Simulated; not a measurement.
## TePt: the effect of functional

The system is TePt.

```
CELL_PARAMETERS angstrom
2.02043 1.16650 6.79168
-2.02043 1.16650 6.79168
0.00000 -2.33299 6.79168
ATOMIC_POSITIONS crystal
Pt 0.12967 0.12967 0.12967
Pt 0.87033 0.87033 0.87033
Te 0.40200 0.40200 0.40200
Te 0.59800 0.59800 0.59800
```

The cell isn't the ideal one: volume scaled by 1.06.

Alike in all runs:

| Quantity | Value |
| --- | --- |
| Program | unnamed code |
| Task | single point |
| Potentials or basis | all-electron LAPW, scalar-relativistic |
| Cutoff | 274 eV (chosen from the basis error) |
| Basis error allowed | 0.002 eV/atom |
| k mesh | 8 × 8 × 8 |
| Occupations | fermi-dirac, width 0.05 eV |
| Spin | no spin polarisation |

| functional | pressure (GPa) | largest force (eV/Å) |
| --- | --- | --- |
| LDA | -9.1 | 0.71 |
| PBEsol | ? | ? |
| r2SCAN | -4.3 | 0.53 |

Problem. What does the run with functional PBEsol give?

Solution. Pressure -6.8 GPa; largest force 0.56 eV/Å.

Wall times with 4 atoms in the input: PBEsol single point, 36 s; LDA single point, 37 s; r2SCAN single point, 42 s. They ran on 2 threads of Intel Xeon Platinum 8488C (Sapphire Rapids). This isn't a like-for-like benchmark. The hosts were shared with other jobs. The program was a development build.
